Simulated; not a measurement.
**MnB2: under pressure**

An exercise on one series of results from a longer session: the logs are not shown, and one member is left open.

Method: DFT PBE, scalar-relativistic, plane waves, PAW.

## The structure to begin with

The structure is hexagonal, space group P6/mmm (No. 191). Conventional cell: a = 3.005 Å, b = 3.005 Å, c = 3.038 Å, α = 90.00°, β = 90.00°, γ = 120.00°. Around Mn (site symmetry 6/mmm) lie 12 B at 2.31 Å. B (site symmetry -6m2) is surrounded by 3 B at 1.73 Å and 6 Mn at 2.31 Å.

As a file:

```
CELL_PARAMETERS angstrom
3.00500 0.00000 0.00000
-1.50250 2.60241 0.00000
0.00000 0.00000 3.03800
ATOMIC_POSITIONS crystal
Mn 0.00000 0.00000 0.00000
B 0.33333 0.66667 0.50000
B 0.66667 0.33333 0.50000
```

The structure comes from the Crystallography Open Database.

The first run:

(A quick probe on a coarse mesh, which set the mesh and smearing, is not shown.)

Contents of input.yaml:

```yaml
crystal:
  lattice:
    - [3.0050015855, 0.0, 0.0]
    - [-1.5025007928, 2.6024077115, 0.0]
    - [0.0, 0.0, 3.038]
  atoms:
    - { symbol: Mn, position: [0.0, 0.0, 0.0], spin: 2.07 }
    - { symbol: B, position: [0.3333333333, 0.6666666667, 0.5] }
    - { symbol: B, position: [0.6666666667, 0.3333333333, 0.5] }
basis:
  ecutwfc: 420
kpoints:
  mp_grid: { grid: [9, 9, 6] }
hamiltonian:
  xc: pbe
scf:
  occupations: { method: gaussian, width: 0.1 }
output:
  forces: true
  stress: true
  eigenvalues: true
  populations: true
magnetization:
  spin_polarized: true
relax:
  adjacent_minimum: "off"
  f_tol: 0.05
  max_steps: 80
  cell: { stress_tol: 0.5 }
```

Run with:

```bash
dft run input.yaml --threads 1 --pin off --max-ram 1331MiB --backend cpu --events-out ev --progress --plain --runs-dir out
```

Steps of the session up to this table: A loose first relaxation; The relaxation; Target pressure -1 GPa; 1 GPa; 4 GPa; Target pressure 12 GPa; Target pressure 25 GPa; 50 GPa; Relaxing at 90 GPa.

One of the session's tables, all rows but one given; the rest of the session is left out.

Lengths are those of the vectors of the cell that was run:

```
P (GPa)  V (Å³/atom)  a (Å)  b (Å)  c (Å)  ΔH (eV/atom)
     -1         7.56  2.986  2.986  2.938        -0.047
      0         7.53  2.983  2.983  2.932         0.000
      1         7.50  2.980  2.980  2.927         0.047
      4            ?      ?      ?      ?             ?
     12         7.22  2.951  2.951  2.873         0.552
     25         6.95  2.921  2.921  2.820         1.127
     50         6.53  2.875  2.875  2.737         2.176
     90         6.05  2.816  2.816  2.642         3.742
```

Q: Estimate the row for P (GPa) = 4 from the others.

Worked estimate for «V (Å³/atom)». A straight line through the neighbours (1, 7.50) and (12, 7.22) gives 7.50 + (7.22 − 7.50) × (4 − 1) / (12 − 1) = 7.42; a parabola fitted to 4 rows on both sides gives 7.42.

**Answer.** V (Å³/atom): 7.42; a (Å): 2.972; b (Å): 2.972; c (Å): 2.911; ΔH (eV/atom): 0.187. In «V (Å³/atom)» the line misses by 0.00 and the parabola by 0.00.

ΔH is E + PV over the energy at zero pressure; a, b and c are the vectors of the computed cell. 

To keep in mind: Other structures may take over in this range; these runs cannot find them.

Run times: 10 timed runs behind this (inputs of 3 atoms) took 5.4 to 72 s of wall time each (median 31 s), on one thread (processor not recorded). Among them: PBE single point, 5.4 s; PBE cell relaxation (2 runs), 15 to 72 s each. This isn't a like-for-like benchmark. The program was a development build.
